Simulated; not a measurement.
Set up this calculation, as the native input.

```yaml
Task: band structure
Functional: PBEsol
Potentials_or_basis: all-electron LAPW, scalar-relativistic
Cutoff: 256 eV (chosen from the basis error)
Basis_error_allowed: 0.001 eV/atom
k_mesh: 7 × 7 × 6
Occupations: fermi-dirac, width 0.05 eV
Spin: no spin polarisation
```

The system is NbRu.

```
CELL_PARAMETERS angstrom
3.00000 0.00000 0.00000
0.00000 3.00000 0.00000
0.00000 0.00000 3.38000
ATOMIC_POSITIONS crystal
Ru 0.50000 0.50000 0.50000
Nb 0.00000 0.00000 0.00000
```

The input as run:

input.yaml

```yaml
crystal:
  lattice:
    - [3.0, 0.0, 0.0]
    - [0.0, 3.0, 0.0]
    - [0.0, 0.0, 3.38]
  atoms:
    - { symbol: Ru, position: [0.5, 0.5, 0.5] }
    - { symbol: Nb, position: [0.0, 0.0, 0.0] }
kpoints:
  mp_grid: { grid: [7, 7, 6] }
  band_path:
    path:
      - [0.0, 0.0, 0.0]
      - [0.0, 0.5, 0.0]
      - [0.5, 0.5, 0.0]
      - [0.0, 0.0, 0.0]
      - [0.0, 0.0, 0.5]
      - [0.0, 0.5, 0.5]
      - [0.5, 0.5, 0.5]
      - [0.0, 0.0, 0.5]
    npoints: 6
scf:
  occupations: { method: fermi_dirac, width: 0.05 }
hamiltonian:
  xc: pbesol
  pseudopotentials: { kind: all_electron, lapw: { basis_error: 0.001 } }
output:
  forces: true
  stress: true
  eigenvalues: true
```

Potentials or basis: all-electron LAPW, scalar-relativistic.

The run is started by

```sh
$ dft run input.yaml --threads 1 --pin off --max-ram 3072MiB --backend cpu --events-out ev --progress --plain --runs-dir out
```

It gave:

```json
{
 "Pressure": "4.6 GPa",
 "Band gap along the path": "none (metal or under the smearing width)"
}
```

Caveat: the k mesh is thin for a metal, which can move the energy by tens of meV per atom.

It took 6.7 s on 1 thread of AMD EPYC 9R45 96-Core Processor (Zen 5), with other jobs on the host, peak memory 0.38 GiB.
